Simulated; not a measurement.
Run, TaInO4

The input, for the program (plane waves, PAW):

```yaml
crystal:
  lattice:
    - [4.788747, 0.0, 0.0]
    - [0.0, 5.725508, 0.0]
    - [-0.127158, 0.0, 5.111252]
  atoms:
    - { symbol: O, position: [0.23977, 0.11908, 0.59863] }
    - { symbol: O, position: [0.76023, 0.11908, 0.90137] }
    - { symbol: O, position: [0.76023, 0.88092, 0.40137] }
    - { symbol: O, position: [0.23977, 0.88092, 0.09863] }
    - { symbol: O, position: [0.28482, 0.39701, 0.06319] }
    - { symbol: O, position: [0.71518, 0.39701, 0.43681] }
    - { symbol: O, position: [0.71518, 0.60299, 0.93681] }
    - { symbol: O, position: [0.28482, 0.60299, 0.56319] }
    - { symbol: Ta, position: [0.5, 0.67397, 0.25] }
    - { symbol: Ta, position: [0.5, 0.32603, 0.75] }
    - { symbol: In, position: [0.0, 0.17845, 0.25] }
    - { symbol: In, position: [0.0, 0.82155, 0.75] }
  symmetry: { tolerance: 0.0003 }
kpoints:
  mp_grid: { grid: [5, 5, 5], shift: [0, 0, 0] }
  band_path:
    path:
      - [0.0, 0.0, 0.0]
      - [0.0, 0.5, 0.0]
      - [0.0, 0.5, 0.5]
      - [0.0, 0.0, 0.5]
      - [0.0, 0.0, 0.0]
      - [-0.5, 0.0, 0.5]
      - [-0.5, 0.5, 0.5]
      - [0.0, 0.5, 0.0]
      - [-0.5, 0.5, 0.0]
      - [-0.5, 0.0, 0.0]
      - [0.0, 0.0, 0.0]
    npoints: 6
magnetization:
  spin_polarized: false
scf:
  occupations: { method: fermi_dirac }
  lower_state_search: "off"
  max_iter: 200
hamiltonian:
  pseudopotentials: { kind: paw }
  xc: pbe
basis:
  ecutwfc: 420
  fft_grid_basis: typed
output:
  forces: true
  stress: true
  eigenvalues: true
  bader: true
  populations: true
  elf: true
  write_potential: true
  volumetric_format: npy
  dos:
    e_range: [-12, 8]
    de: 0.05
    projected: { site_lists: { In: [In], O: [O], Ta: [Ta] } }
checkpoint:
  read: saved_state
```

The saved state is an earlier solution for the same cell, perhaps on another mesh. 

Excerpt of what it printed:

```
SCF iter   1: F=—  Δρ=6.84e-4  dr2=1.23e-4
SCF iter   2: F=—  Δρ=3.58e-4  dr2=4.11e-5
SCF iter   3: F=—  Δρ=7.36e-5  dr2=7.77e-6
SCF iter   4: F=—  Δρ=3.17e-5  dr2=6.44e-7
SCF iter   5: F=-35607.5976 eV  Δρ=7.22e-6  dr2=5.48e-8
Free energy (F): -35607.5976 eV
Harris-Foulkes:  -35607.5976 eV  (|F-HF|=4.39e-8)
Internal energy: -35607.5976 eV  (E = F + TS)
E sigma→0 (E₀):  -35607.5976 eV
Fermi energy:    11.6220 eV
--- Per-component energies (eV) ---
  E_band       = -333.3981
  E_kinetic    = 2633.3443
  E_local      = -6122.8297  (includes V_loc(G=0)·N_el)
  E_nonlocal   = 1159.2847
  E_hartree    = 2248.8944
  E_xc         = -1455.4096
  E_vxc        = -1357.7433  (∫ρ·V_xc dr)
  E_paw        = -26385.2665  (= ΣΔE_a)
  E_vpaw       = -1143.2632  (= ΣTr[D̂ρ^β])
  E_aug_tail   = 0.0202  (compensation charges beyond the density's cutoff)
  E_ewald      = -7685.6354
  E_smearing   =  0.0000  (= −TS)
--- Forces (eV/Å), atoms counted from 1 ---
  atom   1  O     -0.1371    -0.3436    -0.1090
  atom   2  O      0.1371    -0.3436     0.1090
  atom   3  O      0.1371     0.3436     0.1090
  atom   4  O     -0.1371     0.3436    -0.1090
  atom   5  O     -0.2339     0.0733     0.1061
  atom   6  O      0.2339     0.0733    -0.1061
  atom   7  O      0.2339    -0.0733    -0.1061
  atom   8  O     -0.2339    -0.0733     0.1061
  atom   9  Ta     0.0000    -0.1926     0.0000
  atom  10  Ta     0.0000     0.1926     0.0000
  atom  11  In     0.0000     0.0562     0.0000
  atom  12  In     0.0000    -0.0562     0.0000
--- Stress (GPa, compression-positive) ---
       14.6249       0.0000       0.5590
        0.0000      14.3237       0.0000
        0.5590       0.0000      14.9452
  P = ⅓ Tr σ = 14.6313 GPa (146.313 kbar)
--- Löwdin populations: 12 sites ---
  site symbol       q [e]
     0      O      6.6750
     1      O      6.6750
     2      O      6.6750
     3      O      6.6750
     4      O      6.7039
     5      O      6.7039
     6      O      6.7039
     7      O      6.7039
     8     Ta     11.2354
     9     Ta     11.2354
    10     In     11.8143
    11     In     11.8143
  spilling = 0.0039 (of n_electrons = 100.0000)
```

Origin: a database entry at a rescaled volume. Caveats: atoms or cell far from equilibrium.

Run time: the run behind this (12 atoms in its input) needed 2.5 min of wall time on one thread (processor not recorded). The program was a development build.
